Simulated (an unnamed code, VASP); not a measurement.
# TlCl: VASP beside the unnamed code

```
CELL_PARAMETERS angstrom
4.04546 0.00000 0.00000
0.00000 4.04546 0.00000
0.00000 0.00000 3.58590
ATOMIC_POSITIONS crystal
Tl 0.00000 0.00000 0.00000
Cl 0.50000 0.50000 0.50000
```

Alike in both runs: task single point; functional PBE; dispersion D3(BJ); k mesh 8 × 8 × 8; occupations gaussian, width 0.05 eV; no spin polarisation.

```csv
,VASP,unnamed code
version,VASP 6.6.1,unnamed code
potentials or method,"VASP PAW PBE potentials, release 64 (Tl_d, Cl)","scalar-relativistic, plane waves, PAW"
plane-wave cutoff (eV),520,420
valence electrons in the cell,20,20
```

VASP gave:

* gap on the k mesh at the Fermi level (eV): 1.69
* least direct gap on the mesh (eV): 1.84
* pressure (GPa): 1.4
* largest component of the traceless stress (GPa): 3.02

**Question.** Estimate the unnamed code's values.

**Answer.** gap on the k mesh at the Fermi level (eV): 1.68; least direct gap on the mesh (eV): 1.83; pressure (GPa): 1.4; largest component of the traceless stress (GPa): 3.02.

The unnamed code warned: «dispersion_switch_in_reach».

Caveats: spin-orbit coupling is left out, which as a rule narrows the gap of such compounds by several tenths of an eV. A k mesh can miss the band edges.

Time and hardware:

- unnamed code: 1.3 s of wall time on 1 thread of an AMD EPYC 9R45 (Zen 5), started by `dft run input.yaml --threads 1 --pin off --max-ram 2048MiB --backend cpu --events-out ev --progress --plain --runs-dir out`.

Each time is that of a single run on a shared host, so it is rough. A run may also have computed things that aren't shown. The unnamed code was a development build. These times show the scale of the cost.
